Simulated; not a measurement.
ZnNi (Pm-3m)

All numbers below come from DFT PBEsol, scalar-relativistic, plane waves, PAW.

Cutoff 420 eV; k points 14×14×14 on the computed 2-atom cell (Γ-centred); Gaussian smearing, width 0.10 eV; no spin polarisation.

The structure is relaxed at this level of theory with its symmetry kept. Whether it is the stable form of this composition wasn't checked.

Symmetry: Pm-3m, No. 221, cubic system. Conventional cell: a = 2.842 Å, b = 2.842 Å, c = 2.842 Å, α = 90.00°, β = 90.00°, γ = 90.00°. Zn (site symmetry m-3m) is surrounded by 8 Ni at 2.46 Å. Ni (site symmetry m-3m) is surrounded by 8 Zn at 2.46 Å.

```
Volume per atom                                                   : 11.47 Å³
Formation energy from the elements' standard states (uncorrected) : -0.259 eV/atom
Kohn–Sham band gap                                                : none (metal)
Density of states at the Fermi level                              : 1.28 states/eV per cell
Löwdin character within 0.5 eV of the Fermi level                 : Ni 3d 60 %, Ni 4s 16 %, unprojected 16 %
Bulk modulus                                                      : 172 GPa
Its pressure derivative                                           : 4.8
Bader charges (e)                                                 : Zn (1 in the cell) 0.21, Ni (1 in the cell) -0.21
```

A ferromagnetic start lost its moments in a first run, so spin was left out; other magnetic orders weren't tried.

Cost: 8 of the runs behind this needed 0.83 to 26 s of wall time each (median 3.1 s), on 1 to 4 threads of Arm Neoverse V1 or Arm Neoverse V2 (where recorded). For example: PBEsol single point (5 runs), 3 to 26 s each on one thread; PBEsol cell relaxation, 6.1 s on one thread. This isn't a like-for-like benchmark. Some hosts were shared, so the times are rough. The program was a development build.
